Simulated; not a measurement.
Ca on a Mg site in MgO, calculated

All numbers are calculated (PBE, no spin polarisation, no spin-orbit coupling; PAW set soft_2, 420 eV, k-mesh 2×2×2), not measured.

The relaxed host crystal (Kohn–Sham gap 4.46 eV):

```
Mg O
1.0
     0.00000    2.12679    2.12679
     2.12679    0.00000    2.12679
     2.12679    2.12679    0.00000
Mg O
1 1
Direct
  0.00000 0.00000 0.00000
  0.50000 0.50000 0.50000
```

Supercell of 54 atoms, rows of the matrix [[3,0,0],[0,3,0],[0,0,3]] times the cell vectors; Ca on a Mg site at (0.000, 0.000, 0.000) in fractions of the cell above. Atoms are relaxed at the host's cell.

Distances from the Ca atom (Å), by shell of the perfect crystal:

```
shell  perfect crystal  relaxed, charge 0
  6 O             2.13               2.23
12 Mg             3.01               3.03
```

```tsv
charge	gap of the cell on the mesh (eV)	carriers
0	4.54	none in the bands
```

On this mesh the host's own supercell has a gap of 4.46 eV.

Formation energy of the neutral defect: 0.47 eV, taking atoms from and to the elements' standard states (no corrections for gases), so it belongs to those chemical potentials alone.

Relaxed cell at charge 0:

```
MgO Ca_Mg charge 0
1.0
     0.0000    6.3804    6.3804
     6.3804    0.0000    6.3804
     6.3804    6.3804    0.0000
Ca Mg O
1 26 27
Direct
  0.0000 0.3333 0.3333
  0.0000 0.3333 0.6697
  0.0000 0.3333 0.9970
  0.0000 0.6697 0.3333
  0.9995 0.6668 0.6668
  0.0000 0.6697 0.9970
  0.0000 0.9970 0.3333
  0.0000 0.9970 0.6697
  0.0005 0.9998 0.9998
  0.3363 0.3333 0.3333
  0.3335 0.3328 0.6668
  0.3363 0.3333 0.9970
  0.3335 0.6668 0.3328
  0.3335 0.6668 0.6668
  0.3342 0.6675 0.9992
  0.3363 0.9970 0.3333
  0.3342 0.9992 0.6675
  0.3342 0.9992 0.9992
  0.6637 0.3333 0.3333
  0.6637 0.3333 0.6697
  0.6665 0.3338 0.9998
  0.6637 0.6697 0.3333
  0.6658 0.6675 0.6675
  0.6658 0.6675 0.9992
  0.6665 0.9998 0.3338
  0.6658 0.9992 0.6675
  0.6665 0.9998 0.9998
  0.1747 0.1587 0.1587
  0.1747 0.1587 0.5080
  0.1666 0.1667 0.8333
  0.1747 0.5080 0.1587
  0.1667 0.5000 0.5000
  0.1667 0.5000 0.8334
  0.1666 0.8333 0.1667
  0.1667 0.8334 0.5000
  0.1666 0.8333 0.8333
  0.5000 0.1667 0.1667
  0.5000 0.1667 0.4999
  0.5000 0.1667 0.8333
  0.5000 0.4999 0.1667
  0.5000 0.5000 0.5000
  0.5000 0.4999 0.8333
  0.5000 0.8333 0.1667
  0.5000 0.8333 0.4999
  0.5000 0.8333 0.8333
  0.8333 0.1667 0.1667
  0.8253 0.1587 0.5080
  0.8333 0.1667 0.8333
  0.8253 0.5080 0.1587
  0.8253 0.5080 0.5080
  0.8334 0.4999 0.8333
  0.8333 0.8333 0.1667
  0.8334 0.8333 0.4999
  0.8334 0.8333 0.8333
```

Caveats: semilocal functionals make gaps too small, which shifts levels too; small supercell, so energies and levels can be off by tenths of an eV; the atoms kept the symmetry of the start, so a distorted state could lie lower.

Timing: 4 of the runs behind this (inputs of 2 to 54 atoms) took 0.51 to 26 s of wall time each, on 8 threads of Arm Neoverse V2. Among them: PBE cell relaxation (2 atoms), 1.4 s; PBE single point (54 atoms), 3.3 s; PBE relaxation (54 atoms), 26 s. Launch command: `dft run input.yaml --threads 8 --pin off --max-ram 16384MiB --backend cpu --events-out ev --progress --plain --runs-dir out`. Each time covers all that its run computed. The machines were shared with other jobs. The program was a development build.
